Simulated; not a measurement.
**Perturbing KAlH₄**

Base: a Materials Project structure (computed, not necessarily an observed phase) whose atoms were relaxed with PBE, the cell held.

```xyz
24
Lattice="8.7681 0.0000 0.0000 0.0000 5.7201 0.0000 0.0000 0.0000 7.2713" Properties=species:S:1:pos:R:3 pbc="T T T"
K     7.2267    4.2901    6.0729
K     1.5414    1.4300    1.1984
K     5.9254    1.4300    2.4373
K     2.8426    4.2901    4.8341
Al    5.0000    1.4300    5.9666
Al    3.7681    4.2901    1.3048
Al    8.1521    4.2901    2.3309
Al    0.6160    1.4300    4.9404
H     8.0679    5.6052    1.3644
H     0.7002    2.7451    5.9069
H     5.0842    0.1150    5.0001
H     3.6838    2.9750    2.2712
H     0.7002    0.1150    5.9069
H     8.0679    2.9750    1.3644
H     3.6838    5.6052    2.2712
H     5.0842    2.7451    5.0001
H     6.2940    1.4300    6.9583
H     2.4741    4.2901    0.3130
H     6.8581    4.2901    3.3227
H     1.9099    1.4300    3.9486
H     0.7887    4.2901    3.1508
H     7.9794    1.4300    4.1206
H     3.5953    1.4300    6.7864
H     5.1727    4.2901    0.4849
```

Sites (sets of like atoms) are named by element and the number of their first atom in this list.

All values are calculated (DFT, PBE, plane waves and PAW, scalar-relativistic, 420 eV cutoff, Γ-centred 3×5×4 k-points, Fermi–Dirac smearing 0.02 eV), not measured.

(1) Variant: atom 15 (H) moved by 0.10 Å along (0.000, 0.100, 0.000) Å. What happens to the gradients (10²¹ V/m²)?

Results:

(1) 

```json
{"site": "K1", "atoms": "1", "V_zz base": "-0.60", "η base": "0.64", "V_zz variant": "-0.59", "η variant": "0.63"}
{"site": "K2", "atoms": "2", "V_zz base": "-0.60", "η base": "0.64", "V_zz variant": "-0.66", "η variant": "0.61"}
{"site": "K3", "atoms": "3", "V_zz base": "-0.60", "η base": "0.64", "V_zz variant": "-0.69", "η variant": "0.55"}
{"site": "K4", "atoms": "4", "V_zz base": "-0.60", "η base": "0.64", "V_zz variant": "-0.61", "η variant": "0.52"}
{"site": "Al5", "atoms": "5", "V_zz base": "-0.38", "η base": "0.66", "V_zz variant": "-0.38", "η variant": "0.66"}
{"site": "Al6", "atoms": "6", "V_zz base": "-0.38", "η base": "0.66", "V_zz variant": "1.18", "η variant": "0.44"}
{"site": "Al7", "atoms": "7", "V_zz base": "-0.38", "η base": "0.66", "V_zz variant": "-0.37", "η variant": "0.66"}
{"site": "Al8", "atoms": "8", "V_zz base": "-0.38", "η base": "0.66", "V_zz variant": "-0.39", "η variant": "0.67"}
{"site": "H12", "atoms": "12", "V_zz base": "0.85", "η base": "0.04", "V_zz variant": "0.85", "η variant": "0.04"}
{"site": "H15", "atoms": "15", "V_zz base": "0.85", "η base": "0.04", "V_zz variant": "0.61", "η variant": "0.08"}
{"site": "H17", "atoms": "17, 19, 20", "V_zz base": "0.87", "η base": "0.03", "V_zz variant": "0.87", "η variant": "0.03"}
{"site": "H18", "atoms": "18", "V_zz base": "0.87", "η base": "0.03", "V_zz variant": "0.87", "η variant": "0.03"}
{"site": "H21", "atoms": "21, 22, 23", "V_zz base": "0.99", "η base": "0.00", "V_zz variant": "0.99", "η variant": "0.00"}
{"site": "H24", "atoms": "24", "V_zz base": "0.99", "η base": "0.00", "V_zz variant": "0.99", "η variant": "0.00"}
```

The largest change of V_zz along a kept axis is on H15, from 0.85 to 0.61. The whole tensor moves most on Al6, by 0.96 along its most changed direction. Small gradients that grow severalfold: Al6 (-0.38 to 1.18). In per cent, |V_zz| changes by -1 to +16 on K, -29 to 0 on H (all sites that start above 0.5). On Al6 the largest principal value lies along another axis in the second run, so the two V_zz can't be compared directly. The table leaves out 1 of the 15 sites, with |V_zz| up to 0.86; their tensors move by 0.01 at most along any direction. The statements above cover all sites. The number of symmetry-distinct sites goes from 5 to 24.

For the variant: The atoms aren't relaxed after the move (largest force 0.7 eV/Å).

Cost: of two timed runs behind this (inputs of 24 atoms), the shorter needed 55 s of wall time and the longer 93 s, on one thread of Arm Neoverse V1. Launch command: `dft run input.yaml --threads 1 --pin off --max-ram 3072MiB --backend cpu --events-out ev --progress --plain --runs-dir out`. The hosts were shared, and the program was a development build.
